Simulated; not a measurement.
## La4GdAl15Au5: frames of a relaxation, Gd_La, charge +0, atoms relaxed at the host's cell

Computed with a plane-wave PAW code (scalar-relativistic, PAW set soft_2): PBE, collinear spin, 420 eV cutoff, k-mesh 3×3×3.

Positions in Å and forces in eV/Å; free energies count from the last frame.

```
25
Lattice="-6.582 2.194 -5.476 -2.194 -6.582 5.476 2.194 6.582 5.476" Properties=species:S:1:pos:R:3:forces:R:3 pbc="T T T" step=1 dE=0.377eV
Al   -4.388   -4.388    4.361   -0.009   -0.028    0.042
Al   -6.613    2.263   -1.096    0.066   -0.429   -0.510
Al   -4.387    4.357    4.264    0.057    0.279    1.075
Al   -4.350   -0.047    4.364   -0.272    0.383   -0.246
Al   -0.002    4.330    4.447   -0.139    0.166   -0.789
Al   -2.284    0.037    2.700    0.402   -0.205    0.254
Al   -6.582    0.000    2.745   -0.016    0.193    0.101
Al   -4.388    2.194   -2.731   -0.038    0.356    0.141
Al   -2.213    4.351    2.788    0.373    0.438   -0.286
Al    0.000    2.194    8.221   -0.146    0.011   -0.110
Al   -4.338    2.265    2.772   -0.480   -0.638   -0.293
Al   -2.194    0.000    8.221   -0.046   -0.163    0.296
Al    0.008    2.186    2.736   -0.106    0.108    0.081
Al   -6.582    0.000   -2.731    0.290    0.175   -0.060
Al   -4.388   -2.194    2.745   -0.060   -0.105   -0.139
Au   -2.194    2.194    1.403    0.123    0.187   -0.245
Au   -6.657    2.214    1.356    0.526   -0.117    0.575
Au   -6.597   -2.162    1.382    0.210   -0.237   -0.237
Au   -2.112    6.709    1.337   -0.430   -0.741    0.541
Au   -2.181   -2.181    1.399   -0.118   -0.113    0.481
Gd   -2.147    2.086    5.359   -0.312    0.549   -0.149
La   -6.582    2.194    5.349    0.065    0.003   -0.163
La   -4.388    4.388   -0.127    0.114   -0.006   -0.040
La   -4.388    0.000   -0.127   -0.147    0.000   -0.166
La   -2.194   -2.194    5.349    0.093   -0.065   -0.154
```

```
25
Lattice="-6.582 2.194 -5.476 -2.194 -6.582 5.476 2.194 6.582 5.476" Properties=species:S:1:pos:R:3:forces:R:3 pbc="T T T" step=2 dE=0.042eV
Al   -4.387   -4.400    4.362    0.015    0.023    0.025
Al   -6.598    2.190   -1.113   -0.083    0.184    0.056
Al   -4.355    4.355    4.360   -0.086    0.093    0.039
Al   -4.383    0.015    4.369    0.131   -0.024    0.001
Al   -0.035    4.382    4.375    0.085   -0.130    0.062
Al   -2.198    0.022    2.749   -0.013   -0.022   -0.024
Al   -6.586    0.011    2.765   -0.029   -0.021   -0.059
Al   -4.395    2.198   -2.716    0.044    0.106   -0.053
Al   -2.184    4.420    2.727   -0.009   -0.171   -0.009
Al    0.005    2.193    8.219   -0.014    0.003   -0.060
Al   -4.394    2.197    2.746    0.059   -0.032   -0.096
Al   -2.193   -0.034    8.247    0.019    0.140   -0.117
Al   -0.006    2.193    2.757   -0.047    0.005   -0.009
Al   -6.561   -0.007   -2.730   -0.069   -0.011   -0.067
Al   -4.384   -2.195    2.742    0.045   -0.007   -0.012
Au   -2.191    2.204    1.398   -0.039    0.041    0.006
Au   -6.609    2.196    1.391    0.059    0.061    0.083
Au   -6.582   -2.182    1.409    0.063   -0.079   -0.029
Au   -2.163    6.622    1.398   -0.041   -0.041   -0.034
Au   -2.183   -2.187    1.395   -0.061   -0.057    0.148
Gd   -2.237    2.241    5.320    0.223   -0.245   -0.056
La   -6.563    2.197    5.317   -0.126   -0.006    0.069
La   -4.370    4.387   -0.150   -0.132    0.017   -0.004
La   -4.422   -0.006   -0.158    0.198    0.059    0.091
La   -2.162   -2.216    5.305   -0.189    0.114    0.048
```

```
25
Lattice="-6.582 2.194 -5.476 -2.194 -6.582 5.476 2.194 6.582 5.476" Properties=species:S:1:pos:R:3:forces:R:3 pbc="T T T" step=4 dE=0.000eV
Al   -4.387   -4.384    4.363    0.000    0.000    0.001
Al   -6.600    2.215   -1.104    0.001    0.000    0.000
Al   -4.369    4.373    4.372   -0.001    0.001    0.001
Al   -4.370    0.022    4.372   -0.001    0.000    0.001
Al   -0.018    4.372    4.372    0.001    0.001    0.000
Al   -2.196    0.010    2.743    0.000    0.000    0.000
Al   -6.581    0.003    2.748    0.000    0.000    0.000
Al   -4.388    2.200   -2.729   -0.001   -0.001    0.002
Al   -2.191    4.385    2.743    0.000   -0.001    0.000
Al    0.001    2.194    8.223    0.001    0.000    0.002
Al   -4.381    2.199    2.743    0.000    0.000    0.000
Al   -2.196    0.002    8.223    0.001   -0.001    0.001
Al   -0.006    2.195    2.743    0.000    0.000   -0.001
Al   -6.581    0.003   -2.728    0.000    0.000    0.000
Al   -4.385   -2.190    2.747   -0.001    0.001    0.002
Au   -2.194    2.197    1.394    0.000    0.000   -0.001
Au   -6.593    2.204    1.404    0.000    0.000    0.000
Au   -6.570   -2.198    1.404    0.000    0.000   -0.001
Au   -2.187    6.596    1.404    0.001    0.000   -0.001
Au   -2.201   -2.202    1.404    0.001    0.000   -0.001
Gd   -2.194    2.197    5.304    0.000    0.000   -0.006
La   -6.582    2.194    5.322   -0.001    0.000    0.000
La   -4.387    4.394   -0.153    0.002    0.001   -0.001
La   -4.391    0.004   -0.153    0.000    0.002    0.000
La   -2.190   -2.191    5.322    0.000   -0.002    0.001
```

Caveats: Gd without a U keeps its half-filled shell, but its 4f levels lie too near the Fermi level; open f or d shells may hold a state above the lowest.

Wall times: PBE single point (25 atoms), 6.6 s; PBE cell relaxation (5 atoms), 19 s; PBE relaxation (25 atoms), 4.4 min. They ran on 8 threads of Arm Neoverse V1. Launch command: `dft run input.yaml --threads 8 --pin off --max-ram 14336MiB --backend cpu --events-out ev --progress --plain --runs-dir out`. The times give a sense of scale, and aren't a controlled comparison. The machines were shared, so the times are rough. The program was a development build.
